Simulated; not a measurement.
Crystal: SiO2 (Cristobalite).

```xyz
12
Lattice="4.9820 0.0000 0.0000 0.0000 4.9820 0.0000 0.0000 0.0000 6.9630" Properties=species:S:1:pos:R:3 pbc="T T T"
Si    3.9805    1.0015    5.2222
Si    3.4925    3.4925    3.4815
Si    1.0015    3.9805    1.7408
Si    1.4895    1.4895    0.0000
O     0.5155    1.1951    5.7227
O     1.2959    3.0065    0.5004
O     4.4665    3.7869    2.2412
O     3.6861    1.9755    3.9819
O     3.0065    1.2959    6.4626
O     3.7869    4.4665    4.7218
O     1.9755    3.6861    2.9811
O     1.1951    0.5155    1.2403
```

- Program: an electronic-structure code
- Task: relaxation of cell and atoms
- Functional: revPBE
- Dispersion: D3(BJ)
- Potentials or basis: built-in PAW
- Cutoff: 420 eV (not typed: the program's choice for these potentials)
- k mesh: 6 × 6 × 4
- Occupations: fermi-dirac, width 0.05 eV
- Spin: no spin polarisation

At the start: volume 14.40 Å³/atom.

Problem. Where does the relaxation end?

Solution. It ends after 12 steps and the volume is 13.30 Å³/atom (-7.6 %); space group P4_12_12 (No. 92, to 0.05 Å).

The path:
```csv
step,energy change (eV),largest force (eV/Å),volume (Å³)
1,0.0000,0.5147,172.82
2,-0.0718,0.3646,174.47
3,-0.1251,0.1322,175.44
4,-0.1580,0.1143,172.93
5,-0.2347,0.0191,164.73
6,-0.2442,0.0294,162.66
7,-0.2466,0.0025,162.02
8,-0.2240,0.0024,162.02
9,-0.2326,0.0014,159.93
10,-0.2263,0.0014,159.93
11,-0.2274,0.0007,159.61
12,-0.2264,0.0007,159.61
```

Final structure:
```cif
data_structure
_symmetry_space_group_name_H-M 'P 1'
_symmetry_Int_Tables_number 1
_cell_length_a 4.8882
_cell_length_b 4.8882
_cell_length_c 6.6796
_cell_angle_alpha 90.000
_cell_angle_beta 90.000
_cell_angle_gamma 90.000
_cell_volume 159.61
loop_
_atom_site_label
_atom_site_type_symbol
_atom_site_fract_x
_atom_site_fract_y
_atom_site_fract_z
_atom_site_occupancy
Si1 Si 0.81681 0.18319 0.75000 1
Si2 Si 0.68319 0.68319 0.50000 1
Si3 Si 0.18319 0.81681 0.25000 1
Si4 Si 0.31681 0.31681 0.00000 1
O1 O 0.13860 0.23158 0.80309 1
O2 O 0.26842 0.63860 0.05309 1
O3 O 0.86140 0.76842 0.30309 1
O4 O 0.73158 0.36140 0.55309 1
O5 O 0.63860 0.26842 0.94691 1
O6 O 0.76842 0.86140 0.69691 1
O7 O 0.36140 0.73158 0.44691 1
O8 O 0.23158 0.13860 0.19691 1
```

Caveat: the plane-wave basis is chosen anew once the cell has moved, so the energies of steps on either side of that aren't comparable; the pressure holds a Pulay correction of +0.5 GPa for the finite cutoff; the PAW data sets come from PBE, with cores solved anew for the run's functional, which leaves a small shift of forces and pressure.

Cost: a run of the revPBE+D3(BJ) cell relaxation behind this (12 atoms in its input) took 2.1 min (wall time) on 4 threads of Arm Neoverse N1, with a peak memory of 0.57 GiB. Command: `dft run input.yaml --threads 4 --pin off --max-ram 11264MiB --backend cpu --events-out ev --progress --plain --runs-dir out`. The host was shared, and the program was a development build.
